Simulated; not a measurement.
**GaP under pressure**

Computed with DFT r2SCAN, scalar-relativistic, plane waves, PAW. (500 eV cutoff, 12×12×4 k-mesh, Gaussian smearing of 0.02 eV, no spin polarisation)

Starting point, cell and atoms relaxed:

```yaml
crystal:
  lattice:
    - [3.84153, 0.00000, 0.00000]
    - [-1.92076, 3.32686, 0.00000]
    - [0.00000, 0.00000, 6.33738]
  atoms:
    - { symbol: Ga, position: [0.66667, 0.33333, 0.50013] }
    - { symbol: Ga, position: [0.33333, 0.66667, 0.00013] }
    - { symbol: P, position: [0.66667, 0.33333, 0.87387] }
    - { symbol: P, position: [0.33333, 0.66667, 0.37387] }
```

Cell and atoms are relaxed at each pressure within the symmetry of the start, at zero temperature, so transitions that lower the symmetry aren't seen. The k-mesh given is that at zero pressure and may differ at others. a, b and c are the lengths of the cell vectors above. Gaps are generalised Kohn–Sham gaps over the whole zone.

| P (GPa) | V (Å³/atom) | V/V0 | a (Å) | b (Å) | c (Å) |
| --- | --- | --- | --- | --- | --- |
| -1 | 20.48 | 1.011 | 3.857 | 3.857 | 6.358 |
| 0 | 20.25 | 1.000 | 3.842 | 3.842 | 6.337 |
| 1 | 20.03 | 0.989 | 3.828 | 3.828 | 6.315 |
| 4 | 19.42 | 0.959 | 3.787 | 3.787 | 6.255 |
| 12 | 18.17 | 0.897 | 3.702 | 3.702 | 6.123 |
| 25 | 16.74 | 0.827 | 3.598 | 3.598 | 5.974 |
| 50 | 14.97 | 0.740 | 3.457 | 3.457 | 5.789 |
| 90 | 13.24 | 0.654 | 3.292 | 3.292 | 5.641 |

Question: What bulk modulus and pressure derivative fit these points?

Answer: A third-order Birch–Murnaghan fit gives B0 = 90 GPa and B0' = 4.0.

Question: Which cell vector or vectors give way most up to 90 GPa?

Answer: a and b: the changes are a -14.3 %, b -14.3 %, c -11.0 %.

Question: What does pressure do to the gap?

Answer: The gaps are 1.70 eV at -1 GPa, 1.74 eV at 0 GPa, 1.77 eV at 1 GPa, 1.73 eV at 4 GPa, 1.62 eV at 12 GPa, 1.46 eV at 25 GPa, 0.93 eV at 50 GPa, metal at 90 GPa. It closes between 50 and 90 GPa.

This wurtzite form isn't the usual stable structure of the compound.

Timing: 14 of the runs behind this (inputs of 4 atoms) needed 32 s to 2.5 min of wall time each (median 63 s), on one thread of Arm Neoverse V1 or Intel Xeon 6975P-C (Granite Rapids). Of these: r2SCAN cell relaxation, 32 s. Launch command: `dft run input.yaml --threads 1 --pin off --max-ram 2560MiB --backend cpu --events-out ev --progress --plain --runs-dir out`. The hosts were shared, so the times are rough. The program was a development build.
